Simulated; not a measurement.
Density of states of Y2C (R-3m, a = 3.563 Å, b = 3.563 Å, c = 18.264 Å, α = 90.00°, β = 90.00°, γ = 120.00°), in states per eV and primitive cell, averaged over bins of 0.4 eV. The calculation used an electronic-structure code, DFT PBEsol, scalar-relativistic, plane waves, PAW.

Settings: cutoff 420 eV, Γ-centred mesh 12×12×12 on the computed 3-atom cell, Gaussian smearing of 0.10 eV; no spin polarisation.

The cell is relaxed at this level. The states (both spins) are summed by tetrahedra on a 18×18×18 mesh at the self-consistent density. Energies are bin centres; the table starts no lower than −8 eV and ends at 6 eV, or lower where the solved bands end.

It is a metal at this level.

```csv
E − E_F (eV),total,Y 4d,C 2p,Y 5s,Y 4p
-3.85,0.15,0.03,0.04,0.07,0.00
-3.45,0.46,0.14,0.15,0.15,0.01
-3.05,2.22,0.83,0.84,0.46,0.03
-2.65,2.12,0.75,0.92,0.34,0.05
-2.25,1.76,0.62,0.80,0.24,0.04
-1.85,2.21,0.79,1.15,0.18,0.05
-1.45,5.44,2.09,3.14,0.05,0.11
-1.05,1.06,0.41,0.51,0.09,0.02
-0.65,1.72,0.84,0.36,0.39,0.04
-0.25,2.43,1.72,0.23,0.32,0.05
0.15,2.52,2.04,0.11,0.14,0.04
0.55,1.91,1.72,0.08,0.05,0.01
0.95,2.09,1.74,0.09,0.13,0.02
1.35,2.66,2.17,0.17,0.12,0.02
1.75,1.29,1.14,0.06,0.03,0.01
2.15,1.50,1.33,0.08,0.03,0.00
2.55,2.01,1.75,0.12,0.06,0.01
2.95,1.68,1.38,0.16,0.06,0.00
3.35,1.90,1.51,0.21,0.06,0.00
3.75,2.76,2.27,0.25,0.07,0.00
```

The columns after the total are the main Löwdin projections on the occupied valence shells of the potentials; 2 others are left out. The rest of the total lies in those, in shells that are empty in the free atom, which aren't projected, and between the atoms.

Cost: 1 run of about 1.2 core-minutes, on Arm Neoverse V1 (shared hosts).